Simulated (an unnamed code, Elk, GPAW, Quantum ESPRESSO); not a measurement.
## Equation of state of Sb under LDA

The structure is cubic, space group Fm-3m (No. 225). Conventional cell: a = 4.742 Å, b = 4.742 Å, c = 4.742 Å, α = 90.00°, β = 90.00°, γ = 90.00°. Sb (site symmetry m-3m) has 12 Sb at 3.35 Å as nearest neighbours.

This isn't the form of Sb at room conditions, which is rhombohedral.

The cell was scaled at fixed shape and fractions and run with Elk, all-electron APW+lo, large basis; LDA, k mesh 10 × 10 × 10 on the cell of 1 atom, fermi-dirac occupations of 0.05 eV, no spin polarisation, no spin-orbit coupling. Energies are those that the program minimises, any entropy of the smearing included. For a metal such a mesh isn't converged to the digits shown.

```tsv
V (Å³/atom)	energy over the lowest row (meV/atom)
25.0660	3.31
25.5994	0.00
26.1327	1.32
26.6660	?
27.1993	16.38
27.7326	29.45
28.2660	45.73
```

Task: Fit the third-order Birch-Murnaghan form, give V0, B0 and B′, and predict the energy left open.

Result: With y = (V0/V)^(2/3), E = E0 + (9 V0 B0/16) [(y - 1)³ B′ + (y - 1)² (6 - 4y)]. Least squares through the rows shown give V0 = 25.7064 Å³/atom, E0 = -0.10 meV, B0 = 66.14 GPa (1 eV/Å³ = 160.218 GPa) and B′ = 3.31, with a largest miss of 0.01 meV. At V = 26.6660 the form with these constants gives 6.91 meV; the run gave 6.93 meV an atom. Other set-ups at this level, from all their volumes (Å³/atom, GPa): GPAW, the program's PAW data sets (release 1.2.1) made for this functional: V0 25.555, B0 65.31; the unnamed code, all-electron LAPW, scalar-relativistic: V0 25.699, B0 65.45; Quantum ESPRESSO, GBRV 1.5 LDA: V0 25.758, B0 66.11.

Wall times: LDA equation of state in the unnamed code, 23 s on one thread. The hosts were shared, and the unnamed code was a development build. Quantum ESPRESSO was version 7.5.
